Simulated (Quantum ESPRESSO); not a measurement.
# HfN (Fm-3m) in Quantum ESPRESSO: a series of runs, part 3 of 3

Quantum ESPRESSO 7.5. The steps go on from the part before.

## 4. Phonons, vdW-DF-cx

pw.in reads:

```
&CONTROL
  calculation = 'scf'
  prefix = 'pwscf'
  outdir = './tmp'
  pseudo_dir = './pseudo'
  tprnfor = .true.
  tstress = .true.
  disk_io = 'low'
/
&SYSTEM
  ibrav = 0
  nat = 2
  ntyp = 2
  ecutwfc = 84
  nbnd = 15
  input_dft = 'vdw-df-cx'
  occupations = 'smearing'
  smearing = 'mv'
  degauss = 0.01469973
/
&ELECTRONS
  conv_thr = 4d-10
  electron_maxstep = 120
  mixing_beta = 0.5
/
ATOMIC_SPECIES
Hf   178.4900 Hf.upf
N     14.0070 N.upf
CELL_PARAMETERS angstrom
   0.0000000000    2.2560000000    2.2560000000
   2.2560000000    0.0000000000    2.2560000000
   2.2560000000    2.2560000000    0.0000000000
ATOMIC_POSITIONS crystal
Hf     0.0000000000    0.0000000000    0.0000000000
N      0.5000000000    0.5000000000    0.5000000000
K_POINTS automatic
8 8 8 0 0 0
```

relax.in reads:

```
&CONTROL
  calculation = 'vc-relax'
  prefix = 'pwscf'
  outdir = './tmp'
  pseudo_dir = './pseudo'
  tprnfor = .true.
  tstress = .true.
  disk_io = 'low'
  nstep = 40
  forc_conv_thr = 0.0001
  etot_conv_thr = 1d-06
/
&SYSTEM
  ibrav = 0
  nat = 2
  ntyp = 2
  ecutwfc = 84
  nbnd = 15
  input_dft = 'vdw-df-cx'
  occupations = 'smearing'
  smearing = 'mv'
  degauss = 0.01469973
/
&ELECTRONS
  conv_thr = 4d-10
  electron_maxstep = 120
  mixing_beta = 0.5
/
&IONS
  ion_dynamics = 'bfgs'
/
&CELL
  cell_dynamics = 'bfgs'
  press = 0
  press_conv_thr = 0.2
/
ATOMIC_SPECIES
Hf   178.4900 Hf.upf
N     14.0070 N.upf
CELL_PARAMETERS angstrom
   0.0000000000    2.2560000000    2.2560000000
   2.2560000000    0.0000000000    2.2560000000
   2.2560000000    2.2560000000    0.0000000000
ATOMIC_POSITIONS crystal
Hf     0.0000000000    0.0000000000    0.0000000000
N      0.5000000000    0.5000000000    0.5000000000
K_POINTS automatic
8 8 8 0 0 0
```

scf2.in reads:

```
&CONTROL
  calculation = 'scf'
  prefix = 'pwscf'
  outdir = './tmp'
  pseudo_dir = './pseudo'
  tprnfor = .true.
  tstress = .true.
  disk_io = 'low'
/
&SYSTEM
  ibrav = 0
  nat = 2
  ntyp = 2
  ecutwfc = 84
  nbnd = 15
  input_dft = 'vdw-df-cx'
  occupations = 'smearing'
  smearing = 'mv'
  degauss = 0.01469973
/
&ELECTRONS
  conv_thr = 1d-13
  electron_maxstep = 120
  mixing_beta = 0.5
  startingpot = 'file'
  startingwfc = 'file'
/
ATOMIC_SPECIES
Hf   178.4900 Hf.upf
N     14.0070 N.upf
CELL_PARAMETERS angstrom
   0.0000000000    2.2551281045    2.2551281045
   2.2551281045    0.0000000000    2.2551281045
   2.2551281045    2.2551281045    0.0000000000
ATOMIC_POSITIONS crystal
Hf     0.0000000000    0.0000000000    0.0000000000
N      0.5000000000    0.5000000000    0.5000000000
K_POINTS automatic
8 8 8 0 0 0
```

ph.in reads:

```
phonons of HfN
&INPUTPH
  prefix = 'pwscf'
  outdir = './tmp'
  tr2_ph = 1d-18
  fildyn = 'dyn'
  niter_ph = 90
  alpha_mix(1) = 0.4
/
0.0000000000 0.0000000000 0.0000000000
```

dynmat.in reads:

```
&INPUT
  fildyn = 'dyn'
  asr = 'crystal'
  filout = 'dynmat.disp'
  fileig = 'dynmat.eig'
/
```

Potentials or basis: PseudoDojo 0.4.1 SR PBE standard.

On the command line:

```bash
> OMP_NUM_THREADS=1 pw.x -in pw.in > pw.out
> OMP_NUM_THREADS=1 pw.x -in relax.in > relax.out
> OMP_NUM_THREADS=1 pw.x -in scf2.in > scf2.out
> OMP_NUM_THREADS=1 ph.x -in ph.in > ph.out
> OMP_NUM_THREADS=1 dynmat.x -in dynmat.in > dynmat.out
```

pw.out:

```text
This program is part of the open-source Quantum ESPRESSO suite
     for quantum simulation of materials; please cite
         "P. Giannozzi et al., J. Phys.:Condens. Matter 21 395502 (2009);
         "P. Giannozzi et al., J. Phys.:Condens. Matter 29 465901 (2017);
         "P. Giannozzi et al., J. Chem. Phys. 152 154105 (2020);
     in publications or presentations arising from this work. More details at

     IMPORTANT: XC functional enforced from input :
     Exchange-correlation= VDW-DF-CX
                           (   1   4  27   0   1   0   0)
     Any further DFT definition will be discarded
     Please, verify this is what you really want

     Message from routine setup:
     using ibrav=0 with symmetry is DISCOURAGED, use correct ibrav instead

     G-vector sticks info
     --------------------
     sticks:   dense  smooth     PW     G-vecs:    dense   smooth      PW
     Sum         847     847    253                16145    16145    2733

     Using Slab Decomposition

     bravais-lattice index     =            0
     lattice parameter (alat)  =       6.0291  a.u.
     unit-cell volume          =     154.9687 (a.u.)^3
     number of atoms/cell      =            2
     number of atomic types    =            2
     number of electrons       =        17.00
     number of Kohn-Sham states=           15
     kinetic-energy cutoff     =      84.0000  Ry
     charge density cutoff     =     336.0000  Ry
     scf convergence threshold =      4.0E-10
     mixing beta               =       0.5000
     number of iterations used =            8  plain     mixing
     Exchange-correlation= VDW-DF-CX
                           (   1   4  27   0   1   0   0)

     celldm(1)=   6.029107  celldm(2)=   0.000000  celldm(3)=   0.000000
     celldm(4)=   0.000000  celldm(5)=   0.000000  celldm(6)=   0.000000

     crystal axes: (cart. coord. in units of alat)
               a(1) = (   0.000000   0.707107   0.707107 )
               a(2) = (   0.707107   0.000000   0.707107 )
               a(3) = (   0.707107   0.707107   0.000000 )

     reciprocal axes: (cart. coord. in units 2 pi/alat)
               b(1) = ( -0.707107  0.707107  0.707107 )
               b(2) = (  0.707107 -0.707107  0.707107 )
               b(3) = (  0.707107  0.707107 -0.707107 )

     PseudoPot. # 1 for Hf read from file:
     Hf.upf
     Pseudo is Norm-conserving + core correction, Zval = 12.0
     Generated using ONCVPSP code by D. R. Hamann
[... 89 lines left out ...]
     %  vdW-DF NEWS:                                                        %
     %                                                                      %
     %  * vdW-DF3 is now available. DOI: 10.1021/acs.jctc.0c00471           %
     %    use with input_dft = 'vdW-DF3-opt1' or 'vdW-DF3-opt2'             %
     %                                                                      %
     %  * Unscreened and range-separated hybrid vdW-DF-cx functionals       %
     %    DOI: 10.1063/1.4986522 and 10.1088/1361-648X/ac2ad2               %
     %    use with input_dft = 'vdW-DF-cx0'    and 'vdW-DF-ahcx'            %
     %  * Unscreened and range-separated hybrid vdW-DF2-b86r functionals    %
     %    DOI: 10.1063/1.4986522 and DOI: 10.1103/PhysRevX.12.041003        %
     %    use with input_dft = 'vdW-DF2-br0' and 'vdW-DF2-ahbr'             %
     %                                                                      %
     %%%%%%%%%%%%%%%%%%%%%%%%%%%%%%%%%%%%%%%%%%%%%%%%%%%%%%%%%%%%%%%%%%%%%%%%

     Starting wfcs are   14 randomized atomic wfcs +    1 random wfcs

     Self-consistent Calculation

     iteration #  1     ecut=    84.00 Ry     beta= 0.50
     Davidson diagonalization with overlap
     ethr =  1.00E-02,  avg # of iterations =  4.4

     total energy              =    -133.56187643 Ry
     estimated scf accuracy    <       0.51323265 Ry
[... 64 lines left out ...]
     iteration # 11     ecut=    84.00 Ry     beta= 0.50
     Davidson diagonalization with overlap
     ethr =  3.29E-12,  avg # of iterations =  2.0

     End of self-consistent calculation

          k = 0.0000 0.0000 0.0000 (  1989 PWs)   bands (ev):

   -43.8739 -12.3101 -12.3101 -12.3101   1.2198  15.7265  15.7265  15.7265
    18.3362  18.3362  18.3362  20.5527  20.6843  20.6843  28.2759
[... 93 lines left out ...]
   -43.7917 -12.9882 -12.8565 -12.5473   2.8856  12.3643  13.2015  13.7508
    17.8567  22.5916  23.1635  24.7746  25.4054  27.7134  29.7999

          k =-0.7071 0.0000 0.0000 (  2044 PWs)   bands (ev):

   -43.7901 -13.1264 -12.6270 -12.6270   2.2972  13.3265  14.8669  15.0536
    15.0536  22.8298  24.2383  24.2383  24.3456  26.7512  27.8230

          k = 0.3536 0.1768 0.0000 (  2016 PWs)   bands (ev):
[... 26 lines left out ...]
   -43.7960 -12.9871 -12.8226 -12.5262   3.1772  11.6100  13.1303  13.2446
    20.0462  20.3985  23.2656  24.0215  26.4136  29.3164  29.8249

          k =-0.7071 0.1768-0.0000 (  2020 PWs)   bands (ev):

   -43.7900 -13.0556 -12.7026 -12.6468   2.6000  13.2545  13.6696  13.7167
    17.0646  22.6992  23.6844  24.2464  25.1009  27.2383  29.0202

          k =-0.7071 0.3536 0.0000 (  1984 PWs)   bands (ev):

   -43.7899 -12.8815 -12.8815 -12.6665   2.9379  12.5356  13.2498  13.2498
    19.8403  19.8403  24.2546  24.2929  24.9130  29.2093  31.2768

     the Fermi energy is    18.7175 ev

!    total energy              =    -133.75771226 Ry
     estimated scf accuracy    <          1.1E-10 Ry
     smearing contrib. (-TS)   =      -0.00026966 Ry
     internal energy E=F+TS    =    -133.75744260 Ry

     The total energy is F=E-TS. E is the sum of the following terms:
     one-electron contribution =      -6.28358486 Ry
     hartree contribution      =      13.49928663 Ry
     xc contribution           =     -34.76126899 Ry
     ewald contribution        =    -106.21187538 Ry

     convergence has been achieved in  11 iterations

     Forces acting on atoms (cartesian axes, Ry/au):

     atom    1 type  1   force =     0.00000000   -0.00000000   -0.00000000
     atom    2 type  2   force =    -0.00000000    0.00000000    0.00000000

     Total force =     0.000000     Total SCF correction =     0.000000

     Computing stress (Cartesian axis) and pressure

          total   stress  (Ry/bohr**3)                   (kbar)     P=       -3.28
  -0.00002232  -0.00000000  -0.00000000           -3.28       -0.00       -0.00
  -0.00000000  -0.00002232  -0.00000000           -0.00       -3.28       -0.00
  -0.00000000  -0.00000000  -0.00002232           -0.00       -0.00       -3.28

=------------------------------------------------------------------------------=
   JOB DONE.
=------------------------------------------------------------------------------=
```

relax.out:

```text
This program is part of the open-source Quantum ESPRESSO suite
     for quantum simulation of materials; please cite
         "P. Giannozzi et al., J. Phys.:Condens. Matter 21 395502 (2009);
         "P. Giannozzi et al., J. Phys.:Condens. Matter 29 465901 (2017);
         "P. Giannozzi et al., J. Chem. Phys. 152 154105 (2020);
[... 1297 lines left out ...]
   0.00000000   0.00000002   0.00000000            0.00        0.00        0.00
   0.00000000  -0.00000000   0.00000002            0.00       -0.00        0.00

=------------------------------------------------------------------------------=
   JOB DONE.
=------------------------------------------------------------------------------=
```

Run time: 6 min. Hardware: 1 thread of Intel Xeon 6975P-C (Granite Rapids), shared host; peak memory 0.13 GiB.

Results:

* Free energy: -1819.8664 eV
* Relaxed volume: 11.47 Å³/atom
* Relaxed cell: a = 3.189 Å, b = 3.189 Å, c = 3.189 Å, α = 60.00°, β = 60.00°, γ = 60.00°
* Space group after relaxing (to 0.05 Å): Fm-3m (No. 225)
* Pressure after relaxing: 0.0 GPa
* Band gap on the k mesh: none (metal or under the smearing width)
* Highest phonon frequency at Γ: 505 cm⁻¹

Final structure:
```xyz
2
Lattice="0.0000 2.2551 2.2551 2.2551 0.0000 2.2551 2.2551 2.2551 0.0000" Properties=species:S:1:pos:R:3 pbc="T T T"
Hf    0.0000    0.0000    0.0000
N     2.2551    2.2551    2.2551
```

Levels at points of the mesh, in eV from the Fermi level:
```csv
k point,band 5,band 6,band 7,band 8,band 9,band 10,band 11,band 12,band 13,band 14
"(0.00, 0.00, 0.00)",-17.50,-2.99,-2.99,-2.99,-0.38,-0.38,-0.38,1.85,1.97,1.97
"(0.00, 0.00, -0.50)",-14.72,-8.93,-6.23,-6.23,3.27,3.69,3.69,4.50,8.89,8.89
"(0.00, -0.50, -0.50)",-16.43,-5.39,-3.86,-3.66,-3.66,4.12,5.53,5.53,5.64,8.05
```

Phonon frequencies in cm⁻¹ (negative: imaginary):
| q point | frequencies |
| --- | --- |
| (0.000, 0.000, 0.000) | 15 15 15 505 505 505 |

Optical modes at Γ, degenerate ones joined:
```tsv
cm⁻¹	components	symmetry	active in
503	3	T1u	IR
```

Caveat: the mesh is thin for the phonons of a metal; the potentials were made for another functional, which shifts forces and pressure. The run has no spin-orbit coupling, so splittings on Hf are missing.

## 5. Overview

| level | gap on the mesh (eV) | pressure (GPa) |
| --- | --- | --- |
| BLYP | none | 0.0 |
| PW91 | none | 0.0 |
| vdW-DF-cx | none | 0.0 |

Alike in all rows: task phonons; potentials or basis PseudoDojo 0.4.1 SR PBE standard; no spin polarisation; cell relaxed; k mesh 8 × 8 × 8; cutoff (eV) 1143; smearing cold 0.2 eV.

Caveats: the mesh is thin for the phonons of a metal; the potentials were made for another functional, which shifts forces and pressure; before the sum rule the acoustic modes lie tens of cm⁻¹ from zero, a sign that the density grid also shifts the optical modes (some runs).

Total energies depend on the potentials used, so only differences within one code and one set of settings carry meaning.
